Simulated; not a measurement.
# ZnH2O2: a relaxation

Aim: relax the cell and atoms of ZnH2O2.

Method: DFT PBE+D3(BJ), scalar-relativistic, plane waves, PAW.

## (1) Starting point

It takes space group P-3m1 (No. 164, trigonal). The conventional cell has a = 3.239 Å, b = 3.239 Å, c = 4.516 Å, α = 90.00°, β = 90.00°, γ = 120.00°. Zn (site symmetry -3m) is surrounded by 6 O at 2.14 Å. H (site symmetry 3m) is surrounded by 1 O at 0.98 Å. Around O (site symmetry 3m) lie 1 H at 0.98 Å.

Coordinates:

```cif
data_structure
_symmetry_space_group_name_H-M 'P 1'
_symmetry_Int_Tables_number 1
_cell_length_a 3.2393
_cell_length_b 3.2393
_cell_length_c 4.5160
_cell_angle_alpha 90.000
_cell_angle_beta 90.000
_cell_angle_gamma 120.000
_cell_volume 41.04
loop_
_atom_site_label
_atom_site_type_symbol
_atom_site_fract_x
_atom_site_fract_y
_atom_site_fract_z
_atom_site_occupancy
Zn1 Zn 0.00000 0.00000 0.00000 1
H1 H 0.66667 0.33333 0.55168 1
H2 H 0.33333 0.66667 0.44832 1
O1 O 0.66667 0.33333 0.76781 1
O2 O 0.33333 0.66667 0.23219 1
```

The structure comes from the Materials Project (structure only).

## (2) Quick check of gap, pressure and forces

input.yaml

```yaml
crystal:
  lattice:
    - [3.2393218761, 0.0, 0.0]
    - [-1.6196609381, 2.8053350358, 0.0]
    - [0.0, 0.0, 4.515999]
  atoms:
    - { symbol: Zn, position: [0.0, 0.0, 0.0] }
    - { symbol: H, position: [0.66666667, 0.33333333, 0.551675] }
    - { symbol: H, position: [0.33333333, 0.66666667, 0.448325] }
    - { symbol: O, position: [0.66666667, 0.33333333, 0.767806] }
    - { symbol: O, position: [0.33333333, 0.66666667, 0.232194] }
basis:
  ecutwfc: 420
kpoints:
  mp_grid: { grid: [6, 6, 4] }
hamiltonian:
  xc: pbe
  dispersion: d3bj
scf:
  occupations: { method: gaussian, width: 0.1 }
output:
  forces: true
  stress: true
  eigenvalues: true
```

Started as:

```console
dft run input.yaml --threads 4 --pin off --max-ram 9216MiB --backend cpu --events-out ev --progress --plain --runs-dir out
```

Log (excerpt; [...] marks lines left out):

```text
Warning: RAYON_NUM_THREADS=4 ignored (pool sized by the plan → 4); use --threads N
[...]
Pseudopotentials: kind: paw
Pseudopotential: Zn, paw, valence charge 12, recommended cutoff 420 eV (normal), Zn.paw
Pseudopotential: H, paw, valence charge 1, recommended cutoff 420 eV (normal), H.paw
Pseudopotential: O, paw, valence charge 6, recommended cutoff 420 eV (normal), O.paw
Functional definition: PBE
[...]
Crystal: 5 atoms, lattice volume = 41.039 Å³
Basis set: ecut = 420 eV, 807 PW (Γ), exchange–correlation on 48×48×64 points (8 copies of the dense FFT grid, shifted against one another)
Bands: 18, of which v1, the nominal top of the filled ones, is band 13 counted from 1 (12 counted from 0)
Symmetry: 12 space group operations
Space group: P-3m1 (ITA 164), of the structure as read, at distance tolerance 3.4e-5 Å
k-points: 24 of 144
[...]
SCF iter   1: F=—  HF=-4486.908640 eV  |F-HF|=—  |Δ(HF+E_count)|=         —  Δρ=1.82e-3  dr2=1.18e-3  ethr=1.77e-3  ⟨swp⟩=5.2  Hψ=1886  notcnv=0
[...]
SCF iter   6: F=-4486.908688 eV  HF=-4486.908688 eV  |F-HF|=5.04e-8  |Δ(HF+E_count)|=   1.56e-7  Δρ=1.57e-5  dr2=2.92e-8  ethr=3.85e-10  ⟨swp⟩=6.0  Hψ=1992  notcnv=0
[...]
SCF converged after 6 iterations
Free energy (F): -4486.908688 eV
[...]
E sigma→0 (E₀):  -4486.908688 eV
Fermi energy:    5.845110 eV
[...]
--- Forces (eV/Å), atoms counted from 1 ---
  atom   1  Zn     0.00000000    -0.00000000     0.00000000
  atom   2  H     -0.00000000     0.00000000     0.15060320
  atom   3  H      0.00000000    -0.00000000    -0.15060320
  atom   4  O     -0.00000000     0.00000000     0.10515435
  atom   5  O      0.00000000    -0.00000000    -0.10515435
[...]
--- Stress (GPa, compression-positive) ---
       -2.121615       0.000000      -0.000000
        0.000000      -2.121615      -0.000000
       -0.000000      -0.000000      -2.508825
  P = ⅓ Tr σ = -2.2507 GPa (-22.507 kbar)
--- Band table (eV; the first three rows and the last of 24) ---
  k-point 0: bands = ["-14.4817", "-13.0596", "-3.3192", "-0.2124", "-0.2124", "0.5958", "0.6882", "0.6882", "0.8977", "3.6195", "3.6195", "4.3040", "4.3040", "7.0638", "11.2649", "15.1035", "18.4772"]
[...]
```

It took 0.47 s on 4 threads of Arm Neoverse V1, shared host; peak memory 0.31 GiB.

The probe gives pressure -2.3 GPa, largest force 0.15 eV/Å, gap on this mesh 2.44 eV. By this gap the next run takes a mesh of 12×12×6 and a smearing of 0.02 eV.

## (3) The relaxation

input.yaml, as its differences from that of step 2:

```diff
@@ -14,3 +14,3 @@
 kpoints:
-  mp_grid: { grid: [6, 6, 4] }
+  mp_grid: { grid: [12, 12, 6] }
 hamiltonian:
@@ -19,3 +19,3 @@
 scf:
-  occupations: { method: gaussian, width: 0.1 }
+  occupations: { method: gaussian, width: 0.02 }
 output:
@@ -24 +24,6 @@
   eigenvalues: true
+relax:
+  adjacent_minimum: "off"
+  f_tol: 0.005
+  max_steps: 80
+  cell: { stress_tol: 0.05 }
```

Started as:

```console
dft run input.yaml --threads 4 --pin off --max-ram 9216MiB --backend cpu --events-out ev --progress --plain --runs-dir out
```

Log:

```text
Warning: RAYON_NUM_THREADS=4 ignored (pool sized by the plan → 4); use --threads N
Engine: dft, aarch64-unknown-linux-gnu
[... 5 set-up lines as earlier in the session ...]
  parameter kappa = 0.804
  parameter beta = 0.06672455060314922
  exchange = pbe_x(kappa = kappa, mu = beta*pi^2/3)
  correlation = pbe_c(beta = beta)
Crystal: 5 atoms, lattice volume = 41.039 Å³
Basis set: ecut = 420 eV, 807 PW (Γ), exchange–correlation on 48×48×64 points (8 copies of the dense FFT grid, shifted against one another)
Bands: 18, of which v1, the nominal top of the filled ones, is band 13 counted from 1 (12 counted from 0)
[... 2 set-up lines as earlier in the session ...]
k-points: 100 of 864
Non-local potential: Zn, projectors of the file, l = 0: 2, l = 1: 2, l = 2: 3, l = 3: 1
Non-local potential: H, projectors of the file, l = 0: 2, l = 1: 1
Non-local potential: O, projectors of the file, l = 0: 2, l = 1: 2, l = 2: 1
PAW form: soft (Blöchl's): semilocal exchange-correlation on the pseudo side does not see the compensation charge
PAW one-centre angular grid: Zn, 590 points (default); XC on 64 Gauss nodes
PAW one-centre angular grid: H, 110 points (default); XC on 64 Gauss nodes
PAW one-centre angular grid: O, 110 points (default); XC on 64 Gauss nodes
Initial density: superposition of atomic densities (neutral atoms: chi_scale 0, normalization atom), corrected by the library's trained network
Initial wavefunctions: pseudopotential atomic-orbital guess
Functional: x = pbe(κ = 0.804, μ = 0.2195149727645171), c = pbe(β = 0.06672455060314922)
SCF iter   1: F=—  HF=-4486.908920 eV  |F-HF|=—  |Δ(HF+E_count)|=         —  Δρ=1.81e-3  dr2=1.17e-3  ethr=1.77e-3  ⟨swp⟩=5.2  Hψ=8252  notcnv=0
preconditioner: auto → none  [insulator: Δε(μ)=2.447 eV  Ē_g=15.231 eV  σ=0.020 eV  W_gap=1.00  n_scr=8 (ndim 8)  ℏωp=29.6 eV  f_vac=0.029  D(μ)=0.00/eV (n_scr^D=0)  ε∞_Penn≈4.8]
SCF iter   2: F=—  HF=-4486.909396 eV  |F-HF|=—  |Δ(HF+E_count)|=   4.76e-4  Δρ=1.09e-3  dr2=2.42e-4  ethr=4.49e-6  ⟨swp⟩=2.0  Hψ=4303  notcnv=0  defer=100
SCF iter   3: F=—  HF=-4486.909089 eV  |F-HF|=—  |Δ(HF+E_count)|=   3.07e-4  Δρ=4.58e-4  dr2=5.17e-5  ethr=9.29e-7  ⟨swp⟩=2.0  Hψ=2922  notcnv=0  defer=100
SCF iter   4: F=—  HF=-4486.908974 eV  |F-HF|=—  |Δ(HF+E_count)|=   1.16e-4  Δρ=1.59e-4  dr2=4.90e-6  ethr=1.99e-7  ⟨swp⟩=2.0  Hψ=2800  notcnv=0  defer=100
SCF iter   5: F=—  HF=-4486.908967 eV  |F-HF|=—  |Δ(HF+E_count)|=   6.86e-6  Δρ=4.03e-5  dr2=2.96e-7  ethr=1.88e-8  ⟨swp⟩=2.0  Hψ=2999  notcnv=0  defer=100
SCF iter   6: F=-4486.908967 eV  HF=-4486.908967 eV  |F-HF|=4.77e-8  |Δ(HF+E_count)|=   1.56e-7  Δρ=1.60e-5  dr2=2.86e-8  ethr=3.85e-10  ⟨swp⟩=7.9  Hψ=8833  notcnv=0
SCF 1 converged in 6 iterations: F = -4486.908967 eV  dr2 = 2.86e-8
relax step   1: F+E_penalty+E_count = -4486.90896719 eV  Δ(F+E_penalty+E_count) = +0.000e0 eV  max|allowed force component| = 1.501e-1 eV/Å  Δτ_max = 0.0000 Å  P = -2.254 GPa  Ω = 41.039 Å³  (6 SCF iters, dr2 threshold 1.00e-7 eV, accepted)
Crystal: 5 atoms, lattice volume = 41.220 Å³
Initial density: handed on by an earlier stage of this run
Initial wavefunctions: those handed on with the density
iter 1 solved again at ethr=2.31e-5 eV; its pass at ethr=3.10e-3 eV (dr2=6.02e-3 eV) is discarded
SCF iter   1: F=—  HF=-4486.914410 eV  |F-HF|=—  |Δ(HF+E_count)|=         —  Δρ=7.84e-3  dr2=6.35e-3  ethr=2.31e-5  ⟨swp⟩=1.6  Hψ=10322  notcnv=0
preconditioner: auto → none  [insulator: Δε(μ)=2.467 eV  Ē_g=15.263 eV  σ=0.020 eV  W_gap=1.00  n_scr=8 (ndim 8)  ℏωp=29.5 eV  f_vac=0.032  D(μ)=0.00/eV (n_scr^D=0)  ε∞_Penn≈4.7]
SCF iter   2: F=—  HF=-4486.914675 eV  |F-HF|=—  |Δ(HF+E_count)|=   2.65e-4  Δρ=3.70e-3  dr2=1.16e-3  ethr=2.31e-5  ⟨swp⟩=2.2  Hψ=3327  notcnv=0
SCF iter   3: F=—  HF=-4486.914987 eV  |F-HF|=—  |Δ(HF+E_count)|=   3.12e-4  Δρ=1.62e-3  dr2=3.28e-4  ethr=4.48e-6  ⟨swp⟩=2.0  Hψ=3319  notcnv=0
SCF iter   4: F=—  HF=-4486.915051 eV  |F-HF|=—  |Δ(HF+E_count)|=   6.46e-5  Δρ=2.80e-4  dr2=1.59e-5  ethr=1.26e-6  ⟨swp⟩=2.1  Hψ=2889  notcnv=0
SCF iter   5: F=—  HF=-4486.915052 eV  |F-HF|=—  |Δ(HF+E_count)|=   2.67e-7  Δρ=7.43e-5  dr2=9.98e-7  ethr=6.13e-8  ⟨swp⟩=2.1  Hψ=2843  notcnv=0
SCF iter   6: F=-4486.915052 eV  HF=-4486.915052 eV  |F-HF|=1.48e-9  |Δ(HF+E_count)|=   1.84e-7  Δρ=3.14e-5  dr2=1.83e-7  ethr=1.92e-9  ⟨swp⟩=5.7  Hψ=8092  notcnv=0
SCF 2 converged in 6 iterations: F = -4486.915052 eV  dr2 = 1.83e-7
relax step   2: F+E_penalty+E_count = -4486.91505194 eV  Δ(F+E_penalty+E_count) = -6.085e-3 eV  max|allowed force component| = 5.556e-2 eV/Å  Δτ_max = 0.0343 Å  P = -1.047 GPa  Ω = 41.220 Å³  energy of the carried Pulay correction = -9.777e-4 eV  (6 SCF iters, dr2 threshold 5.00e-7 eV, accepted)
Crystal: 5 atoms, lattice volume = 40.787 Å³
iter 1 solved again at ethr=3.01e-6 eV; its pass at ethr=3.10e-3 eV (dr2=7.84e-4 eV) is discarded
SCF iter   1: F=—  HF=-4486.918847 eV  |F-HF|=—  |Δ(HF+E_count)|=         —  Δρ=1.64e-3  dr2=7.27e-4  ethr=3.01e-6  ⟨swp⟩=2.3  Hψ=9933  notcnv=0
preconditioner: auto → none  [insulator: Δε(μ)=2.493 eV  Ē_g=15.327 eV  σ=0.020 eV  W_gap=1.00  n_scr=8 (ndim 8)  ℏωp=29.6 eV  f_vac=0.030  D(μ)=0.00/eV (n_scr^D=0)  ε∞_Penn≈4.7]
SCF iter   2: F=—  HF=-4486.918688 eV  |F-HF|=—  |Δ(HF+E_count)|=   1.59e-4  Δρ=7.54e-4  dr2=7.77e-5  ethr=2.80e-6  ⟨swp⟩=2.0  Hψ=3171  notcnv=0
SCF iter   3: F=—  HF=-4486.918680 eV  |F-HF|=—  |Δ(HF+E_count)|=   8.30e-6  Δρ=3.49e-4  dr2=2.02e-5  ethr=2.99e-7  ⟨swp⟩=2.0  Hψ=2897  notcnv=0
SCF iter   4: F=—  HF=-4486.918684 eV  |F-HF|=—  |Δ(HF+E_count)|=   4.22e-6  Δρ=1.20e-4  dr2=2.92e-6  ethr=7.75e-8  ⟨swp⟩=2.8  Hψ=3090  notcnv=0
SCF iter   5: F=-4486.918685 eV  HF=-4486.918685 eV  |F-HF|=5.60e-8  |Δ(HF+E_count)|=   3.34e-7  Δρ=3.80e-5  dr2=2.53e-7  ethr=1.92e-9  ⟨swp⟩=6.0  Hψ=8570  notcnv=0
SCF 3 converged in 5 iterations: F = -4486.918685 eV  dr2 = 2.53e-7
relax step   3: F+E_penalty+E_count = -4486.91868458 eV  Δ(F+E_penalty+E_count) = -3.633e-3 eV  max|allowed force component| = 1.217e-2 eV/Å  Δτ_max = 0.0039 Å  P = +0.042 GPa  Ω = 40.787 Å³  energy of the carried Pulay correction = +1.368e-3 eV  (5 SCF iters, dr2 threshold 5.00e-7 eV, accepted)
Crystal: 5 atoms, lattice volume = 40.812 Å³
iter 1 solved again at ethr=2.27e-8 eV; its pass at ethr=3.10e-3 eV (dr2=5.91e-6 eV) is discarded
SCF iter   1: F=—  HF=-4486.918548 eV  |F-HF|=—  |Δ(HF+E_count)|=         —  Δρ=1.87e-4  dr2=5.28e-6  ethr=2.27e-8  ⟨swp⟩=3.1  Hψ=10600  notcnv=0
preconditioner: auto → none  [insulator: Δε(μ)=2.481 eV  Ē_g=15.306 eV  σ=0.020 eV  W_gap=1.00  n_scr=8 (ndim 8)  ℏωp=29.6 eV  f_vac=0.030  D(μ)=0.00/eV (n_scr^D=0)  ε∞_Penn≈4.7]
SCF iter   2: F=—  HF=-4486.918568 eV  |F-HF|=—  |Δ(HF+E_count)|=   2.05e-5  Δρ=8.34e-5  dr2=8.92e-7  ethr=2.03e-8  ⟨swp⟩=2.3  Hψ=2946  notcnv=0
SCF iter   3: F=—  HF=-4486.918569 eV  |F-HF|=—  |Δ(HF+E_count)|=   4.19e-7  Δρ=3.39e-5  dr2=2.93e-7  ethr=3.43e-9  ⟨swp⟩=2.0  Hψ=2845  notcnv=0
SCF iter   4: F=-4486.918568 eV  HF=-4486.918568 eV  |F-HF|=4.44e-9  |Δ(HF+E_count)|=   1.38e-7  Δρ=7.34e-6  dr2=8.05e-9  ethr=1.42e-10  ⟨swp⟩=3.5  Hψ=7639  notcnv=0
SCF 4 converged in 4 iterations: F = -4486.918568 eV  dr2 = 8.05e-9
relax step   4: F+E_penalty+E_count = -4486.91856839 eV  Δ(F+E_penalty+E_count) = +1.162e-4 eV  max|allowed force component| = 3.958e-3 eV/Å  Δτ_max = 0.0011 Å  P = +0.001 GPa  Ω = 40.812 Å³  energy of the carried Pulay correction = +1.229e-3 eV  (4 SCF iters, dr2 threshold 3.68e-8 eV, accepted)
Initial wavefunctions: pseudopotential atomic-orbital guess (no wavefunctions were taken with the density)
iter 1 solved again at ethr=6.10e-8 eV; its pass at ethr=3.10e-3 eV (dr2=1.58e-5 eV) is discarded
SCF iter   1: F=—  HF=-4486.917001 eV  |F-HF|=—  |Δ(HF+E_count)|=         —  Δρ=1.47e-4  dr2=6.19e-7  ethr=6.10e-8  ⟨swp⟩=3.2  Hψ=13559  notcnv=0
preconditioner: auto → none  [insulator: Δε(μ)=2.481 eV  Ē_g=15.307 eV  σ=0.020 eV  W_gap=1.00  n_scr=8 (ndim 8)  ℏωp=29.6 eV  f_vac=0.030  D(μ)=0.00/eV (n_scr^D=0)  ε∞_Penn≈4.7]
SCF iter   2: F=—  HF=-4486.917093 eV  |F-HF|=—  |Δ(HF+E_count)|=   9.21e-5  Δρ=7.43e-5  dr2=2.19e-7  ethr=2.38e-9  ⟨swp⟩=2.0  Hψ=2904  notcnv=0
SCF iter   3: F=—  HF=-4486.917114 eV  |F-HF|=—  |Δ(HF+E_count)|=   2.09e-5  Δρ=2.64e-5  dr2=1.01e-7  ethr=8.41e-10  ⟨swp⟩=2.0  Hψ=3000  notcnv=0
SCF iter   4: F=—  HF=-4486.917116 eV  |F-HF|=—  |Δ(HF+E_count)|=   1.71e-6  Δρ=2.68e-6  dr2=5.06e-10  ethr=3.89e-10  ⟨swp⟩=2.0  Hψ=2876  notcnv=0
SCF iter   5: F=—  HF=-4486.917116 eV  |F-HF|=—  |Δ(HF+E_count)|=   1.78e-8  Δρ=7.08e-7  dr2=1.56e-10  ethr=1.00e-12  ⟨swp⟩=5.1  Hψ=7192  notcnv=0
SCF iter   6: F=-4486.917116 eV  HF=-4486.917116 eV  |F-HF|=3.09e-11  |Δ(HF+E_count)|=  9.00e-11  Δρ=1.06e-7  dr2=1.63e-12  ethr=1.00e-12  ⟨swp⟩=4.8  Hψ=6444  notcnv=0
SCF 5 converged in 6 iterations: F = -4486.917116 eV  dr2 = 1.63e-12
relax step   5: F+E_penalty+E_count = -4486.91711605 eV  Δ(F+E_penalty+E_count) = +1.452e-3 eV  max|allowed force component| = 4.436e-3 eV/Å  Δτ_max = 0.0000 Å  P = -0.023 GPa  Ω = 40.812 Å³  stress off target by 2.43e-2 GPa  SCF on the basis re-selected at this cell (its energy is not comparable with the rows above)  (6 SCF iters)
basis re-selected at this cell: Δ(F+E_penalty+E_count) = +1.452e-3 eV, ΔP = -0.025 GPa vs the last step (what re-selecting the basis moved, of the pressure what is left beyond the Pulay correction that the steps carried, after the strain that the cell walked since its last selection, with what the two solves' SCF thresholds leave and, on support functions, any second-order correction that the steps lacked; it is no measure of the basis error at this ecutwfc). This SCF's stress stands 2.43e-2 GPa from its target on what of the cell is left free (relax.cell.stress_tol is 5.00e-2 GPa) and its largest allowed force component is 4.44e-3 eV/Å (relax.f_tol is 5.00e-3 eV/Å): within both
SCF converged after 6 iterations
Free energy (F): -4486.917116 eV
Harris-Foulkes:  -4486.917116 eV  (|F-HF|=3.09e-11)
Internal energy: -4486.917116 eV  (E = F + TS)
E sigma→0 (E₀):  -4486.917116 eV
Fermi energy:    5.964189 eV
--- Per-component energies (eV) ---
  E_band       = -30.595852
  E_kinetic    = 509.818170
  E_local      = -2676.852260  (includes V_loc(G=0)·N_el)
  E_nonlocal   = 722.209296
  E_hartree    = 1079.138462
  E_xc         = -300.642389
  E_vxc        = -260.911221  (∫ρ·V_xc dr)
  E_paw        = -2153.294628  (= ΣΔE_a)
  E_vpaw       = -483.138953  (= ΣTr[D̂ρ^β])
  E_aug_tail   = 0.002167  (compensation charges beyond the density's cutoff)
  E_ewald      = -1666.672642
  E_disp       = -0.623293  (pairwise vdW)
  E_smearing   = -0.000000  (= −TS)
  E_closure    = 0.000000  (closes the sum)
  Σ components = -4486.917116   (vs F -4486.917116, Δ=0.00e0)
--- Forces (eV/Å), atoms counted from 1 ---
  atom   1  Zn     0.00000000     0.00000000     0.00000000
  atom   2  H     -0.00000000    -0.00000000     0.00197552
  atom   3  H      0.00000000     0.00000000    -0.00197552
  atom   4  O      0.00000000     0.00000000    -0.00443561
  atom   5  O     -0.00000000    -0.00000000     0.00443561
  max |Σ_I F_I| component: 4.63e-18 eV/Å
--- Stress (GPa, compression-positive) ---
       -0.022938      -0.000000       0.000000
       -0.000000      -0.022938       0.000000
        0.000000       0.000000      -0.024305
  P = ⅓ Tr σ = -0.0234 GPa (-0.234 kbar)
--- Band table (eV; the first three rows and the last of 100) ---
  k-point 0: bands = ["-14.4826", "-13.0868", "-3.3675", "-0.1543", "-0.1543", "0.6337", "0.8208", "0.8208", "1.0354", "3.6571", "3.6571", "4.4455", "4.4455", "7.2044", "11.4024", "15.0673", "18.7314", "18.7314"]
  k-point 1: bands = ["-14.4037", "-13.1973", "-3.1754", "-0.1478", "-0.1478", "0.2962", "0.8196", "0.8196", "1.0478", "3.6001", "3.6001", "4.5042", "4.5042", "7.6334", "11.4095", "14.8887", "18.6576", "18.6576"]
  k-point 2: bands = ["-14.1818", "-13.4811", "-2.6833", "-0.4264", "-0.1349", "-0.1349", "0.8172", "0.8172", "1.0494", "3.5028", "3.5028", "4.6035", "4.6035", "8.6846", "11.0532", "14.9362", "17.4598", "18.5315"]
  k-point 99: bands = ["-13.4263", "-13.4263", "-1.7795", "-1.7795", "0.1262", "0.1262", "0.6601", "0.9490", "1.2225", "1.2225", "1.9002", "3.7902", "3.7902", "12.8739", "13.5878", "13.5878", "14.0134", "16.7161"]
--- Relaxed structure (4 steps of the walk, 4 accepted, 1 SCFs on fresh bases) ---
  F+E_penalty+E_count = -4486.91711605 eV   max|allowed force component| = 4.436e-3 eV/Å   (the final SCF, on the basis selected at the relaxed cell)
  cell:  # Å, volume = 40.8123 Å³
    - [3.219260190392224, 2.8688635667384896e-11, -1.166987624939397e-20]
    - [-1.6096300952209575, 2.7879611062572507, 4.3552571079466475e-20]
    - [-1.6269191975757788e-20, 6.071745104735314e-20, 4.547248735071955]
  atoms:
    - { symbol: Zn, position: [-6.616561596941726e-34, -9.554126233009197e-35, -3.45696804867406e-19] }
    - { symbol: H, position: [0.6666666666666665, 0.33333333333333326, 0.5586586247700649] }
    - { symbol: H, position: [0.33333333333333326, 0.6666666666666665, 0.44134137522993494] }
    - { symbol: O, position: [0.6666666666666665, 0.33333333333333326, 0.7725368212065197] }
    - { symbol: O, position: [0.33333333333333326, 0.6666666666666665, 0.22746317879348016] }
```

It took 6 s on 4 threads of Arm Neoverse V1, shared host; peak memory 0.39 GiB.

Relaxation path:

```csv
step,energy from step 1 (eV/cell),largest force component (eV/Å),pressure (GPa),volume (Å³)
1,0.0000,0.1501,-2.25,41.04
2,-0.0061,0.0556,-1.05,41.22
3,-0.0097,0.0122,0.04,40.79
4,-0.0096,0.0040,0.00,40.81
5,-0.0081,0.0044,-0.02,40.81
```

Step 1 is the start. Step 5 repeats the geometry before it on a plane-wave basis chosen anew for that cell, so its energy need not be comparable with the rows above.

|  | before | after | change |
| --- | --- | --- | --- |
| a (Å) | 3.239 | 3.219 | -0.6 % |
| b (Å) | 3.239 | 3.219 | -0.6 % |
| c (Å) | 4.516 | 4.547 | +0.7 % |
| volume (Å³/atom) | 8.21 | 8.16 | -0.6 % |
| shortest distance (Å) | 0.976 | 0.973 | -0.4 % |
| space group (0.01 Å) | P-3m1 | P-3m1 | same |

The run keeps the 12 symmetry operations of the start, so it could not have lowered the symmetry.

## (4) A run with other settings

input.yaml, as its differences from that of step 3:

```diff
@@ -19,7 +19,8 @@
 scf:
-  occupations: { method: gaussian, width: 0.02 }
+  occupations: { method: fixed }
+  max_iter: 80
 output:
   forces: true
+  eigenvalues: true
   stress: true
-  eigenvalues: true
 relax:
```

Started as:

```console
dft run input.yaml --threads 4 --pin off --max-ram 9216MiB --backend cpu --events-out ev --progress --plain --runs-dir out
```

Log (excerpt; [...] marks lines left out):

```text
Warning: RAYON_NUM_THREADS=4 ignored (pool sized by the plan → 4); use --threads N
[...]
[... 5 set-up lines as earlier in the session ...]
[...]
Crystal: 5 atoms, lattice volume = 41.039 Å³
Basis set: ecut = 420 eV, 807 PW (Γ), exchange–correlation on 48×48×64 points (8 copies of the dense FFT grid, shifted against one another)
Bands: 18, of which v1, the nominal top of the filled ones, is band 13 counted from 1 (12 counted from 0)
[... 2 set-up lines as earlier in the session ...]
k-points: 100 of 864
[...]
--- Relaxed structure (4 steps of the walk, 4 accepted, 1 SCFs on fresh bases) ---
  F+E_penalty+E_count = -4486.91711587 eV   max|allowed force component| = 4.429e-3 eV/Å   (the final SCF, on the basis selected at the relaxed cell)
  cell:  # Å, volume = 40.8124 Å³
    - [3.2192600648273815, 2.868863435325087e-11, -1.1684699853352515e-20]
    - [-1.609630032438536, 2.7879609975149067, 4.360789352259894e-20]
    - [-1.6289857838314123e-20, 6.07945770963853e-20, 4.54725307826239]
  atoms:
    - { symbol: Zn, position: [-2.81203899849016e-34, 2.817581149442269e-35, -9.603210031583248e-21] }
    - { symbol: H, position: [0.6666666666666665, 0.33333333333333326, 0.5586592806327111] }
    - { symbol: H, position: [0.33333333333333326, 0.6666666666666666, 0.4413407193672888] }
    - { symbol: O, position: [0.6666666666666665, 0.33333333333333326, 0.7725371820784244] }
    - { symbol: O, position: [0.33333333333333326, 0.6666666666666666, 0.22746281792157558] }
```

It took 6.2 s on 4 threads of Arm Neoverse V1, shared host; peak memory 0.38 GiB.

## (5) Can this result be trusted?

This run ends as converged. Convergence says nothing about whether the input makes sense.

Fixed occupations are right only where a gap separates filled from empty bands at every k-point. This system has one (2.48 eV on the mesh), so they are sound here.

The occupations need no remedy; a run with other occupations serves as a check.

| run | ending | energy change | pressure (GPa) | gap (eV) | force (eV/Å) | cycles | time |
| --- | --- | --- | --- | --- | --- | --- | --- |
| step 3 | converged | 0 | 0.0 | 2.48 | 0.00 | - | 6 s |
| altered | converged | 0.0 meV/atom (σ→0) | 0.0 | 2.48 | 0.00 | 27 | 6.2 s |

Changing the smearing leaves the energy as it was (0.0 meV/atom).

## (6) Summary of results

```
                                                                  quantity                                                                       value
                                                              relaxed cell  a = 3.219 Å, b = 3.219 Å, c = 4.547 Å, α = 90.00°, β = 90.00°, γ = 120.00°
                                                      space group (0.01 Å)                                                             P-3m1 (No. 164)
                                                                    volume                                                                8.16 Å³/atom
                                                           gap on the mesh                                                                     2.48 eV
step 4, run with occupations.method fixed, width left out (against step 3)                                                                   converged
```

What this shows: The relaxed volume is 0.6 % smaller than at the start.

These are semilocal Kohn-Sham gaps, which aren't the measured quantity. Such gaps usually fall short of the measured ones.
